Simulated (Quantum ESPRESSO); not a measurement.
# BaMn2Sb2 under changes of volume

One of the cells (26.565 Å³/atom); the others are scaled copies at fixed shape and fractional positions:

```
Ba Sb Mn
1.0
    -2.26515    2.26515    6.47191
     2.26515   -2.26515    6.47191
     2.26515    2.26515   -6.47191
Ba Sb Mn
1 2 2
Direct
  0.00000 0.00000 0.00000
  0.36377 0.36377 0.00000
  0.63623 0.63623 0.00000
  0.25000 0.75000 0.50000
  0.75000 0.25000 0.50000
```

The cell is a database's computed one.

* Program: Quantum ESPRESSO 7.5
* Functional: LDA
* Potentials or basis: GBRV 1.5 LDA
* Cutoff: 612 eV
* Density cutoff: 4898 eV
* k mesh: 4 × 4 × 4
* Occupations: fermi-dirac, width 0.05 eV
* Spin: collinear spin, ferromagnetic start
* Starting moments: [0.0, 0.0, 0.0, 4.0, 4.0] μB

| volume (Å³/atom) | energy over the lowest point (meV/atom) | pressure (GPa) | moment (μB per cell) | largest force (eV/Å) |
| --- | --- | --- | --- | --- |
| 24.972 | 0.00 | -3.3 | 6.85 | 0.236 |
| 25.503 | 11.85 | -4.1 | 7.04 | 0.284 |
| 26.034 | ? | ? | ? | ? |
| 26.565 | 42.37 | -5.5 | 7.39 | 0.408 |
| 27.097 | 60.81 | -6.1 | 7.53 | 0.476 |
| 27.628 | 81.17 | -6.7 | 7.64 | 0.541 |
| 28.159 | 103.35 | -7.2 | 7.71 | 0.602 |

**Question.** What does the run at 26.034 Å³/atom give?

**Answer.** Energy over the lowest point 26.00 meV/atom; pressure -4.8 GPa; moment 7.23 μB per cell; largest force 0.341 eV/Å.

Worked out: A Birch-Murnaghan fit of order 3 (a polynomial in V^(-2/3)) to the other rows has no minimum within the range. It gives 26.02 meV/atom at 26.034 Å³/atom, against the run's 26.00, and -dE/dV = -4.6 GPa, against -4.8. A parabola through the other rows of the moment, of slope 0.321 μB per Å³/atom there, gives 7.23 μB, against the run's 7.23.

Energies are extrapolated to zero smearing.

Caveats: all runs use coarse meshes; only a ferromagnetic start was run, and an antiferromagnetic order may lie lower in energy.

Timing: 7 timed runs behind this (LDA single point; inputs of 5 atoms) took 2.7 to 4.8 min of wall time each (median 3 min), on 2 MPI ranks of Arm Neoverse V2. Launch command: `OMP_NUM_THREADS=1 mpirun -n 2 pw.x -nk 2 -in pw.in > pw.out`. The hosts were shared with other jobs, which can slow a run.
